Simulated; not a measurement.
Theory: DFT PBE, scalar-relativistic, plane waves, PAW. Settings: cutoff 420 eV, Γ-centred meshes spaced at most about 0.3 Å⁻¹, and about 0.25 Å⁻¹ or finer for metals (2π included), Gaussian smearing. No spin polarisation in the final relaxations.

Temperature and zero-point effects are left out.

Two relaxed structures of AlIr:

A.

```
Al Ir
1.0
     4.24469    0.00000    0.00000
    -2.12234    3.67601    0.00000
     0.00000    0.00000    5.30660
Al Ir
2 2
Direct
  0.00000 0.00000 0.74562
  0.00000 0.00000 0.25438
  0.33333 0.66667 0.00000
  0.66667 0.33333 0.00000
```

B.

```
Al Ir
1.0
     0.00000    2.52509    2.52509
     2.52509    0.00000    2.52509
     2.52509    2.52509    0.00000
Al Ir
1 1
Direct
  0.50000 0.50000 0.50000
  0.00000 0.00000 0.00000
```

Task: Which would you expect to be lower, and how large is the difference?

Result: B is lower, by 43 meV/atom. A has space group P6/mmm (No. 191), 20.7 Å³/atom and no gap on its mesh; B has the rock salt type, space group Fm-3m (No. 225), 16.1 Å³/atom and a gap of 0.01 eV. Counting all near atoms (those within 1.25 times the shortest distance at each site; a plus sign parts nearer from farther groups), A has Al 8, Ir 3+6 and B has Al 6, Ir 6. The denser one is the lower, and pressure would at first widen the difference. Both come from invented guesses. A third cell relaxed alike, in Pm-3m (a Materials Project cell), lies 0.89 eV/atom below the lower of the two.

Spin–orbit coupling, which can matter for Ir, is left out. Cells relaxed within their symmetry can be saddle points.

Run times: 3 of the runs behind this (PBE cell relaxation; inputs of 2 to 4 atoms) took 24 s to 1.8 min of wall time each, on one thread of Intel Xeon at 2.5 GHz (Skylake/Cascade Lake). Launch command: `dft run input.yaml --threads 1 --pin off --max-ram 2560MiB --backend cpu --events-out ev --progress --plain --runs-dir out`. The hosts were shared, and the program was a development build.
